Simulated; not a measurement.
# Sr2FeCoO6: one candidate structure, part 2 of 3

Aim: relax Sr2FeCoO6 from this start, structure listed in a database for this formula (P4/mmm, No. 123), and see where it ends.

DFT PBE, scalar-relativistic, plane waves, PAW. Earlier steps stand in the parts before.

## Step 3: Rough relaxation on the coarse mesh

File input.yaml:

```yaml
crystal:
  lattice:
    - [3.864563, 0.0, 0.0]
    - [0.0, 3.864563, 0.0]
    - [0.0, 0.0, 7.872226]
  atoms:
    - { symbol: Sr, position: [0.5, 0.5, 0.746709] }
    - { symbol: Sr, position: [0.5, 0.5, 0.253291] }
    - { symbol: Fe, position: [0.0, 0.0, 0.0], spin: 2.96 }
    - { symbol: Co, position: [0.0, 0.0, 0.5], spin: 1.95 }
    - { symbol: O, position: [0.5, 0.0, 0.0], spin: 0.17 }
    - { symbol: O, position: [0.5, 0.0, 0.5], spin: 0.21 }
    - { symbol: O, position: [0.0, 0.5, 0.0], spin: 0.17 }
    - { symbol: O, position: [0.0, 0.5, 0.5], spin: 0.21 }
    - { symbol: O, position: [0.0, 0.0, 0.750515] }
    - { symbol: O, position: [0.0, 0.0, 0.249485] }
basis:
  ecutwfc: 420
kpoints:
  mp_grid: { grid: [4, 4, 2] }
hamiltonian:
  xc: pbe
scf:
  occupations: { method: gaussian, width: 0.1 }
  lower_state_search: "off"
output:
  forces: true
  stress: true
  eigenvalues: true
  populations: true
magnetization:
  spin_polarized: true
relax:
  adjacent_minimum: "off"
  f_tol: 0.04
  max_steps: 70
  cell: { stress_tol: 0.4 }
```

Launch:

```bash
$ dft run input.yaml --threads 1 --pin off --max-ram 2560MiB --backend cpu --events-out ev --progress --plain --runs-dir out
```

What it wrote:

```text
Warning: RAYON_NUM_THREADS=1 ignored (pool sized by the plan → 1); use --threads N
Engine: dft, x86_64-unknown-linux-gnu
Pseudopotentials: kind: paw
Pseudopotential: Sr, paw, valence charge 10, recommended cutoff 420 eV (normal), Sr.paw
Pseudopotential: Fe, paw, valence charge 16, recommended cutoff 420 eV (normal), Fe.paw
Pseudopotential: Co, paw, valence charge 17, recommended cutoff 420 eV (normal), Co.paw
Pseudopotential: O, paw, valence charge 6, recommended cutoff 420 eV (normal), O.paw
Functional definition: PBE
  parameter kappa = 0.804
  parameter beta = 0.06672455060314922
  exchange = pbe_x(kappa = kappa, mu = beta*pi^2/3)
  correlation = pbe_c(beta = beta)
Crystal: 10 atoms, lattice volume = 117.570 Å³
Basis set: ecut = 420 eV, 2315 PW (Γ), exchange–correlation on 54×54×108 points (8 copies of the dense FFT grid, shifted against one another)
Bands: 58, of which v1, the nominal top of the filled ones, is band 45 counted from 1 (44 counted from 0)
Symmetry: 16 space group operations
Space group: P4/mmm (ITA 123), of the structure as read, at distance tolerance 4.9e-5 Å
Magnetic group: BNS 123.339 (UNI 999), of the structure as read, at distance tolerance 4.9e-5 Å
k-points: 12 of 32
Non-local potential: Sr, projectors of the file, l = 0: 3, l = 1: 2, l = 2: 2
Non-local potential: Fe, projectors of the file, l = 0: 3, l = 1: 2, l = 2: 3, l = 3: 1
Non-local potential: Co, projectors of the file, l = 0: 3, l = 1: 2, l = 2: 3, l = 3: 1
Non-local potential: O, projectors of the file, l = 0: 2, l = 1: 2, l = 2: 1
PAW form: soft (Blöchl's): semilocal exchange-correlation on the pseudo side does not see the compensation charge
PAW one-centre angular grid: Sr, 110 points (default); XC on 64 Gauss nodes
PAW one-centre angular grid: Fe, 590 points (default); XC on 64 Gauss nodes
PAW one-centre angular grid: Co, 590 points (default); XC on 64 Gauss nodes
PAW one-centre angular grid: O, 110 points (default); XC on 64 Gauss nodes
Initial density: superposition of atomic densities (chi_scale 0.1, normalization cell, long waves kept (reshape's long-wave potential 0.01 eV rms))
Starting moments: Σ|m| = 5.67 μB on 6 of 10 sites
Initial wavefunctions: pseudopotential atomic-orbital guess
Functional: x = pbe(κ = 0.804, μ = 0.2195149727645171), c = pbe(β = 0.06672455060314922)
SCF iter   1: F=—  HF=-20105.702632 eV  |F-HF|=—  |Δ(HF+E_count)|=         —  Δρ=1.40e-1 (↑6.30e-2 ↓1.40e-1)  dr2=3.81e1  dr2_m=2.55e0  M=4.703 μB ∫|m|=4.754 μB  β_m=0.30  ethr=3.10e-3  ⟨swp⟩=8.1  Hψ=6150  notcnv=0  defer=13
preconditioner: auto → Kerker (q_TF=auto, 2.605 Å⁻¹)  [metal: Δε(μ)=0.029 eV  Ē_g=12.199 eV  σ=0.100 eV  W_gap=0.16  n_scr=38 (ndim 8)  ℏωp=28.4 eV  f_vac=0.000  D(μ)=7.25/eV (n_scr^D=68)]
spin=Collinear: Kerker preconditioning applied to the charge; magnetization (m = ρ↑ − ρ↓) channel mixes plain (no charge-response kernel on spin).
SCF iter   2: F=—  HF=-20107.053048 eV  |F-HF|=—  |Δ(HF+E_count)|=    1.35e0  Δρ=2.06e-1 (↑9.35e-2 ↓2.06e-1)  dr2=1.01e2  dr2_m=4.20e0  M=4.992 μB ∫|m|=5.127 μB  β_m=0.30  ethr=3.10e-3  ⟨swp⟩=3.0  Hψ=3025  notcnv=0  defer=156
SCF iter   3: F=—  HF=-20104.341341 eV  |F-HF|=—  |Δ(HF+E_count)|=    2.71e0  Δρ=7.48e-2 (↑4.42e-2 ↓7.48e-2)  dr2=1.77e1  dr2_m=6.17e-1  M=4.948 μB ∫|m|=5.126 μB  β_m=0.30  ethr=3.10e-3  ⟨swp⟩=2.8  Hψ=2928  notcnv=0  defer=144
SCF iter   4: F=—  HF=-20103.631761 eV  |F-HF|=—  |Δ(HF+E_count)|=   7.10e-1  Δρ=3.69e-2 (↑2.10e-2 ↓3.69e-2)  dr2=2.35e0  dr2_m=4.40e-1  M=5.590 μB ∫|m|=5.730 μB  β_m=0.30  ethr=3.10e-3  ⟨swp⟩=2.7  Hψ=1986  notcnv=0  defer=150
SCF iter   5: F=—  HF=-20104.014887 eV  |F-HF|=—  |Δ(HF+E_count)|=   3.83e-1  Δρ=7.26e-2 (↑3.98e-2 ↓7.26e-2)  dr2=1.45e1  dr2_m=6.53e-1  M=5.740 μB ∫|m|=5.811 μB  β_m=0.30  ethr=2.64e-3  ⟨swp⟩=3.1  Hψ=2563  notcnv=0  defer=155
SCF iter   6: F=—  HF=-20103.304583 eV  |F-HF|=—  |Δ(HF+E_count)|=   7.10e-1  Δρ=1.86e-2 (↑1.86e-2 ↓1.86e-2)  dr2=1.89e-1  dr2_m=3.16e-1  M=5.698 μB ∫|m|=5.834 μB  β_m=0.30  ethr=2.64e-3  ⟨swp⟩=2.8  Hψ=2294  notcnv=0  defer=141
SCF iter   7: F=—  HF=-20103.360835 eV  |F-HF|=—  |Δ(HF+E_count)|=   5.63e-2  Δρ=2.55e-2 (↑7.94e-3 ↓2.55e-2)  dr2=5.69e-1  dr2_m=2.58e-1  M=5.725 μB ∫|m|=5.886 μB  β_m=0.30  ethr=2.12e-4  ⟨swp⟩=2.0  Hψ=2627  notcnv=0  defer=141
SCF iter   8: F=—  HF=-20103.330920 eV  |F-HF|=—  |Δ(HF+E_count)|=   2.99e-2  Δρ=1.24e-2 (↑7.45e-3 ↓1.24e-2)  dr2=5.42e-2  dr2_m=1.02e-1  M=5.739 μB ∫|m|=5.903 μB  β_m=0.30  ethr=2.12e-4  ⟨swp⟩=2.0  Hψ=1788  notcnv=0  defer=141
SCF iter   9: F=—  HF=-20103.342116 eV  |F-HF|=—  |Δ(HF+E_count)|=   1.12e-2  Δρ=8.22e-3 (↑8.22e-3 ↓6.38e-3)  dr2=6.90e-2  dr2_m=3.99e-2  M=5.744 μB ∫|m|=5.909 μB  β_m=0.30  ethr=6.09e-5  ⟨swp⟩=2.0  Hψ=1777  notcnv=0  defer=141
Mixer restart at iter 9: flushing history
spin-set hold released at iteration 9 (site moments contracting): the magnetisation degrees of freedom join the quasi-Newton model from the next iteration; the mixer history was flushed
SCF iter  10: F=—  HF=-20103.343447 eV  |F-HF|=—  |Δ(HF+E_count)|=   1.33e-3  Δρ=7.54e-3 (↑4.62e-3 ↓7.54e-3)  dr2=2.01e-2  dr2_m=3.61e-2  M=5.749 μB ∫|m|=5.929 μB  β_m=0.36  ethr=6.09e-5  ⟨swp⟩=2.0  Hψ=1653  notcnv=0  defer=141
SCF iter  11: F=—  HF=-20103.345480 eV  |F-HF|=—  |Δ(HF+E_count)|=   2.03e-3  Δρ=4.58e-3 (↑4.58e-3 ↓4.04e-3)  dr2=2.06e-2  dr2_m=1.48e-2  M=5.748 μB ∫|m|=5.932 μB  β_m=0.21  ethr=2.26e-5  ⟨swp⟩=2.0  Hψ=2040  notcnv=0  defer=149
SCF iter  12: F=—  HF=-20103.347086 eV  |F-HF|=—  |Δ(HF+E_count)|=   1.61e-3  Δρ=2.60e-3 (↑2.60e-3 ↓2.05e-3)  dr2=4.52e-3  dr2_m=4.24e-3  M=5.750 μB ∫|m|=5.948 μB  β_m=0.32  ethr=2.26e-5  ⟨swp⟩=1.9  Hψ=1345  notcnv=0  defer=149
SCF iter  13: F=—  HF=-20103.347884 eV  |F-HF|=—  |Δ(HF+E_count)|=   7.98e-4  Δρ=9.97e-4 (↑3.92e-4 ↓9.97e-4)  dr2=1.90e-3  dr2_m=3.02e-4  M=5.750 μB ∫|m|=5.962 μB  β_m=0.50  ethr=5.08e-6  ⟨swp⟩=2.0  Hψ=1696  notcnv=0  defer=149
SCF iter  14: F=—  HF=-20103.347905 eV  |F-HF|=—  |Δ(HF+E_count)|=   2.12e-5  Δρ=6.32e-4 (↑1.62e-4 ↓6.32e-4)  dr2=5.52e-4  dr2_m=1.13e-4  M=5.750 μB ∫|m|=5.964 μB  β_m=0.73  ethr=2.14e-6  ⟨swp⟩=1.0  Hψ=1237  notcnv=0  defer=149
SCF iter  15: F=—  HF=-20103.347964 eV  |F-HF|=—  |Δ(HF+E_count)|=   5.86e-5  Δρ=2.67e-4 (↑1.99e-4 ↓2.67e-4)  dr2=1.44e-4  dr2_m=1.62e-5  M=5.750 μB ∫|m|=5.966 μB  β_m=0.87  ethr=6.20e-7  ⟨swp⟩=2.0  Hψ=1732  notcnv=0  defer=149
SCF iter  16: F=—  HF=-20103.348014 eV  |F-HF|=—  |Δ(HF+E_count)|=   5.07e-5  Δρ=3.36e-4 (↑1.58e-4 ↓3.36e-4)  dr2=1.89e-4  dr2_m=1.59e-5  M=5.750 μB ∫|m|=5.968 μB  β_m=0.93  ethr=1.62e-7  ⟨swp⟩=2.0  Hψ=2046  notcnv=0  defer=149
SCF iter  17: F=—  HF=-20103.348046 eV  |F-HF|=—  |Δ(HF+E_count)|=   3.16e-5  Δρ=2.08e-4 (↑1.15e-4 ↓2.08e-4)  dr2=1.02e-4  dr2_m=4.84e-6  M=5.750 μB ∫|m|=5.970 μB  β_m=0.97  ethr=1.62e-7  ⟨swp⟩=2.0  Hψ=2246  notcnv=0  defer=149
SCF iter  18: F=—  HF=-20103.348053 eV  |F-HF|=—  |Δ(HF+E_count)|=   6.92e-6  Δρ=1.91e-4 (↑7.02e-5 ↓1.91e-4)  dr2=6.18e-5  dr2_m=4.38e-6  M=5.750 μB ∫|m|=5.970 μB  β_m=0.97  ethr=1.14e-7  ⟨swp⟩=2.0  Hψ=1613  notcnv=0  defer=151
SCF iter  19: F=—  HF=-20103.347760 eV  |F-HF|=—  |Δ(HF+E_count)|=   2.92e-4  Δρ=1.10e-4 (↑6.42e-5 ↓1.10e-4)  dr2=4.15e-5  dr2_m=1.28e-6  M=5.750 μB ∫|m|=5.971 μB  β_m=0.75  ethr=6.94e-8  ⟨swp⟩=2.0  Hψ=2029  notcnv=0  defer=151
SCF iter  20: F=—  HF=-20103.347757 eV  |F-HF|=—  |Δ(HF+E_count)|=   3.00e-6  Δρ=4.70e-5 (↑1.38e-5 ↓4.70e-5)  dr2=2.44e-6  dr2_m=7.47e-7  M=5.750 μB ∫|m|=5.971 μB  β_m=0.87  ethr=4.66e-8  ⟨swp⟩=1.3  Hψ=1245  notcnv=0  defer=151
SCF iter  21: F=—  HF=-20103.347759 eV  |F-HF|=—  |Δ(HF+E_count)|=   1.29e-6  Δρ=3.95e-5 (↑1.62e-5 ↓3.95e-5)  dr2=2.48e-6  dr2_m=2.11e-7  M=5.750 μB ∫|m|=5.971 μB  β_m=0.86  ethr=2.74e-9  ⟨swp⟩=2.0  Hψ=2269  notcnv=0  defer=151
SCF iter  22: F=—  HF=-20103.347759 eV  |F-HF|=—  |Δ(HF+E_count)|=   1.06e-8  Δρ=2.23e-5 (↑1.12e-5 ↓2.23e-5)  dr2=1.21e-6  dr2_m=4.69e-8  M=5.750 μB ∫|m|=5.971 μB  β_m=0.93  ethr=2.74e-9  ⟨swp⟩=1.9  Hψ=1539  notcnv=0  defer=151
SCF iter  23: F=—  HF=-20103.347759 eV  |F-HF|=—  |Δ(HF+E_count)|=   2.50e-8  Δρ=1.01e-5 (↑5.64e-6 ↓1.01e-5)  dr2=3.08e-7  dr2_m=9.54e-9  M=5.750 μB ∫|m|=5.971 μB  β_m=0.81  ethr=1.36e-9  ⟨swp⟩=1.0  Hψ=1237  notcnv=0  defer=151
iter 24 did not close the SCF: its close was put off until two iterations running show no level that it waits for move by more than its bar (scf_convergence_deferred on its scf_iter line)
SCF iter  24: F=-20103.347759 eV  HF=-20103.347759 eV  |F-HF|=4.14e-8  |Δ(HF+E_count)|=   2.07e-8  Δρ=4.41e-6 (↑2.72e-6 ↓4.41e-6)  dr2=4.76e-8  dr2_m=1.04e-9  M=5.750 μB ∫|m|=5.971 μB  β_m=0.75  ethr=1.12e-10  ⟨swp⟩=10.6  Hψ=5999  notcnv=0
iter 25 did not close the SCF: its close was put off until two iterations running show no level that it waits for move by more than its bar (scf_convergence_deferred on its scf_iter line)
SCF iter  25: F=-20103.347759 eV  HF=-20103.347759 eV  |F-HF|=6.89e-9  |Δ(HF+E_count)|=   3.59e-9  Δρ=1.96e-6 (↑8.68e-7 ↓1.96e-6)  dr2=7.79e-9  dr2_m=6.96e-10  M=5.750 μB ∫|m|=5.971 μB  β_m=0.63  ethr=5.34e-11  ⟨swp⟩=2.0  Hψ=3802  notcnv=0
SCF iter  26: F=-20103.347759 eV  HF=-20103.347759 eV  |F-HF|=1.82e-10  |Δ(HF+E_count)|=  1.71e-10  Δρ=4.49e-7 (↑2.86e-7 ↓4.49e-7)  dr2=6.23e-10  dr2_m=3.35e-11  M=5.750 μB ∫|m|=5.971 μB  ethr=8.75e-12  ⟨swp⟩=1.7  Hψ=3529  notcnv=0
SCF 1 converged in 26 iterations: F = -20103.347759 eV  dr2 = 6.23e-10
relax step   1: F+E_penalty+E_count = -20103.34775869 eV  Δ(F+E_penalty+E_count) = +0.000e0 eV  max|allowed force component| = 4.276e-1 eV/Å  Δτ_max = 0.0000 Å  P = -6.158 GPa  Ω = 117.570 Å³  (26 SCF iters, dr2 threshold 1.00e-7 eV, accepted)
[... from here on, the SCF cycles and remarks between the steps are left out ...]
relax step   2: F+E_penalty+E_count = -20103.45861582 eV  Δ(F+E_penalty+E_count) = -1.109e-1 eV  max|allowed force component| = 3.222e-1 eV/Å  Δτ_max = 0.0087 Å  P = -1.840 GPa  Ω = 114.102 Å³  energy of the carried Pulay correction = +1.438e-2 eV  (13 SCF iters, dr2 threshold 1.00e-6 eV, accepted)
relax step   3: F+E_penalty+E_count = -20103.48213844 eV  Δ(F+E_penalty+E_count) = -2.352e-2 eV  max|allowed force component| = 1.761e-1 eV/Å  Δτ_max = 0.0139 Å  P = +0.371 GPa  Ω = 112.492 Å³  energy of the carried Pulay correction = +2.120e-2 eV  (12 SCF iters, dr2 threshold 1.00e-6 eV, accepted)
relax step   4: F+E_penalty+E_count = -20103.48399337 eV  Δ(F+E_penalty+E_count) = -1.855e-3 eV  max|allowed force component| = 2.329e-2 eV/Å  Δτ_max = 0.0116 Å  P = +0.175 GPa  Ω = 112.648 Å³  energy of the carried Pulay correction = +2.054e-2 eV  (10 SCF iters, dr2 threshold 1.00e-6 eV, accepted)
relax step   5: F+E_penalty+E_count = -20103.46770143 eV  Δ(F+E_penalty+E_count) = +1.629e-2 eV  max|allowed force component| = 2.311e-2 eV/Å  Δτ_max = 0.0000 Å  P = -0.078 GPa  Ω = 112.648 Å³  stress off target by 4.36e-1 GPa  SCF on the basis re-selected at this cell (its energy is not comparable with the rows above)  (9 SCF iters)
relax step   6: F+E_penalty+E_count = -20103.46855470 eV  Δ(F+E_penalty+E_count) = -8.533e-4 eV  max|allowed force component| = 6.041e-3 eV/Å  Δτ_max = 0.0026 Å  P = +0.065 GPa  Ω = 112.546 Å³  energy of the carried Pulay correction = +4.397e-4 eV  (9 SCF iters, dr2 threshold 4.76e-7 eV, accepted)
relax step   7: F+E_penalty+E_count = -20103.46868166 eV  Δ(F+E_penalty+E_count) = -1.270e-4 eV  max|allowed force component| = 5.808e-3 eV/Å  Δτ_max = 0.0000 Å  P = +0.061 GPa  Ω = 112.546 Å³  stress off target by 1.27e-1 GPa  SCF on the basis re-selected at this cell (its energy is not comparable with the rows above)  (6 SCF iters)
basis re-selected at this cell: Δ(F+E_penalty+E_count) = -1.270e-4 eV, ΔP = -0.003 GPa vs the last step (what re-selecting the basis moved, of the pressure what is left beyond the Pulay correction that the steps carried, after the strain that the cell walked since its last selection, with what the two solves' SCF thresholds leave and, on support functions, any second-order correction that the steps lacked; it is no measure of the basis error at this ecutwfc). This SCF's stress stands 1.27e-1 GPa from its target on what of the cell is left free (relax.cell.stress_tol is 4.00e-1 GPa) and its largest allowed force component is 5.81e-3 eV/Å (relax.f_tol is 4.00e-2 eV/Å): within both
SCF converged after 6 iterations
Magnetization: 5.6915 μB (47.3457 up, 41.6543 down)
Absolute magnetization: 5.9153 μB (∫|ρ↑−ρ↓|, with the PAW one-centre terms)
Spin contamination: 0.0912 ħ² per cell (⟨S²⟩ above its minimum at these occupations)
Per-site moments (μB) at R_I (Å): [(0.009833999919479525, 1.1146823930502594), (0.009833999919479796, 1.1146823930502598), (2.636103056758183, 0.7780827506200438), (1.706229597553848, 0.7883942868476996), (0.13809668366713754, 0.7883942868476996), (0.15404701520041442, 0.7883942868476996), (0.13809668366713737, 0.7883942868476996), (0.15404701520041328, 0.7883942868476996), (0.11514655283360638, 0.7780827506200438), (0.11514655283360696, 0.7780827506200438)]
Free energy (F): -20103.468682 eV
Harris-Foulkes:  -20103.468682 eV  (|F-HF|=1.94e-8)
Internal energy: -20103.434554 eV  (E = F + TS)
E sigma→0 (E₀):  -20103.451618 eV
Entropy (-TS):   -0.034127 eV (-3.413 meV/atom)
Fermi energy:    10.717019 eV
--- Per-component energies (eV) ---
  E_band       = -755.793772
  E_kinetic    = 2331.888581
  E_local      = -9719.773065  (includes V_loc(G=0)·N_el)
  E_nonlocal   = 1357.201561
  E_hartree    = 3789.255811
  E_xc         = -1066.846559
  E_vxc        = -1246.949408  (∫ρ·V_xc dr)
  E_paw        = -9205.082976  (= ΣΔE_a)
  E_vpaw       = -1056.689580  (= ΣTr[D̂ρ^β])
  E_aug_tail   = 0.015931  (compensation charges beyond the density's cutoff)
  E_ewald      = -7590.093839
  E_smearing   = -0.034127  (= −TS)
  E_closure    = -0.000000  (closes the sum)
  Σ components = -20103.468682   (vs F -20103.468682, Δ=0.00e0)
--- Forces (eV/Å), atoms counted from 1 ---
  atom   1  Sr     0.00000000     0.00000000    -0.00580819
  atom   2  Sr     0.00000000     0.00000000     0.00580819
  atom   3  Fe     0.00000000     0.00000000     0.00000000
  atom   4  Co     0.00000000     0.00000000     0.00000000
  atom   5  O      0.00000000    -0.00000000     0.00000000
  atom   6  O      0.00000000    -0.00000000     0.00000000
  atom   7  O     -0.00000000     0.00000000     0.00000000
  atom   8  O     -0.00000000     0.00000000     0.00000000
  atom   9  O      0.00000000     0.00000000    -0.00551067
  atom  10  O      0.00000000     0.00000000     0.00551067
  max |Σ_I F_I| component: 8.67e-19 eV/Å
--- Stress (GPa, compression-positive) ---
        0.126842       0.000000       0.000000
        0.000000       0.126842       0.000000
        0.000000       0.000000      -0.069809
  P = ⅓ Tr σ = 0.0613 GPa (0.613 kbar)
--- Band table (eV; the first three rows and the last of 24) ---
  k-point 0 ↑: bands = ["-86.5413", "-79.5772", "-49.8203", "-49.8203", "-49.6057", "-45.5730", "-45.5406", "-45.5406", "-22.0602", "-22.0296", "-8.0269", "-7.9287", "-6.5515", "-6.4855", "-6.3785", "-6.3734", "-4.0861", "-4.0673", "-4.0673", "-3.9959", "-3.9959", "-3.5379", "4.4053", "6.2250", "6.2250", "6.2718", "6.2718", "6.2855", "6.2880", "6.2880", "7.0242", "7.4391", "7.5059", "7.5059", "7.5243", "8.0767", "8.5350", "8.5718", "8.6730", "8.8557", "8.8935", "8.8935", "9.1072", "9.1072", "9.6424", "9.6424", "9.6564", "9.9693", "9.9693", "11.2537", "15.9753", "16.0317", "17.0014", "17.8614", "18.1629", "18.6684", "18.6684", "18.7170"]
[... 3 lines left out ...]
--- Relaxed structure (5 steps of the walk, 5 accepted, 2 SCFs on fresh bases) ---
  F+E_penalty+E_count = -20103.46868166 eV   max|allowed force component| = 5.808e-3 eV/Å   (the final SCF, on the basis selected at the relaxed cell)
  cell:  # Å, volume = 112.5459 Å³
    - [3.8225177544130893, 3.0385852636675024e-34, 0.0]
    - [3.0385852636675024e-34, 3.8225177544130893, 0.0]
    - [0.0, 0.0, 7.702483116083401]
  atoms:
    - { symbol: Sr, position: [0.5, 0.5, 0.7480127783136598] }
    - { symbol: Sr, position: [0.5, 0.5, 0.2519872216863401] }
    - { symbol: Fe, position: [1.7094502668532658e-36, 4.866762325560898e-38, 0.0] }
    - { symbol: Co, position: [5.2135191412571116e-36, 4.380086093004808e-37, 0.49999999999999994] }
    - { symbol: O, position: [0.5, 4.86676232556104e-38, 0.0] }
    - { symbol: O, position: [0.5, 3.893409860448778e-37, 0.49999999999999994] }
    - { symbol: O, position: [-9.4841030819368e-36, 0.5, 0.0] }
    - { symbol: O, position: [-1.1917484244717245e-35, 0.5, 0.49999999999999994] }
    - { symbol: O, position: [5.554192504046375e-36, -3.893409860448718e-37, 0.7551099839887108] }
    - { symbol: O, position: [5.408189634279548e-36, 4.380086093004808e-37, 0.24489001601128918] }
--- Löwdin populations: 10 sites ---
  site symbol       q [e]    m [muB]
     0     Sr      8.2888     0.0113
     1     Sr      8.2888     0.0113
     2     Fe     14.7189     2.6987
     3     Co     15.7340     1.7083
     4      O      6.8598     0.2168
     5      O      6.8893     0.2175
     6      O      6.8598     0.2168
     7      O      6.8893     0.2175
     8      O      6.8870     0.1797
     9      O      6.8870     0.1797
  spilling = 0.007837 (of n_electrons = 89.000000)
```

Wall time 57 s (1 thread of Intel Xeon 6975P-C (Granite Rapids), shared host); peak memory 0.56 GiB.

Step by step:

| step | E - E(step 1) (eV/cell) | largest force component (eV/Å) | pressure (GPa) | volume (Å³) |
| --- | --- | --- | --- | --- |
| 1 | 0.0000 | 0.4276 | -6.16 | 117.57 |
| 2 | -0.1109 | 0.3222 | -1.84 | 114.10 |
| 3 | -0.1344 | 0.1761 | 0.37 | 112.49 |
| 4 | -0.1362 | 0.0233 | 0.18 | 112.65 |
| 5 | -0.1199 | 0.0231 | -0.08 | 112.65 |
| 6 | -0.1208 | 0.0060 | 0.06 | 112.55 |
| 7 | -0.1209 | 0.0058 | 0.06 | 112.55 |

Step 1 is the start. Steps 5, 7 each repeat the geometry before them on a plane-wave basis chosen anew, so the energy can jump there without any move.

|  | before | after | change |
| --- | --- | --- | --- |
| a (Å) | 3.865 | 3.823 | -1.1 % |
| b (Å) | 3.865 | 3.823 | -1.1 % |
| c (Å) | 7.872 | 7.702 | -2.2 % |
| volume (Å³/atom) | 11.76 | 11.25 | -4.3 % |
| shortest distance (Å) | 1.932 | 1.886 | -2.4 % |
| space group (0.01 Å) | P4/mmm | P4/mmm | same |

The run keeps the 16 symmetry operations of the start, so it could not have lowered the symmetry.

Site by site:

| atom | moment in the atom's sphere (μB) | Löwdin electrons |
| --- | --- | --- |
| Sr1 | 0.01 | 8.29 |
| Sr2 | 0.01 | 8.29 |
| Fe3 | 2.64 | 14.72 |
| Co4 | 1.71 | 15.73 |
| O5 | 0.14 | 6.86 |
| O6 | 0.15 | 6.89 |
| O7 | 0.14 | 6.86 |
| O8 | 0.15 | 6.89 |
| O9 | 0.12 | 6.89 |
| O10 | 0.12 | 6.89 |

The Löwdin counts miss 0.70 of the 89 electrons, which the atomic orbitals do not span, so they are no charges.

(Continued in part 3 of 3.)
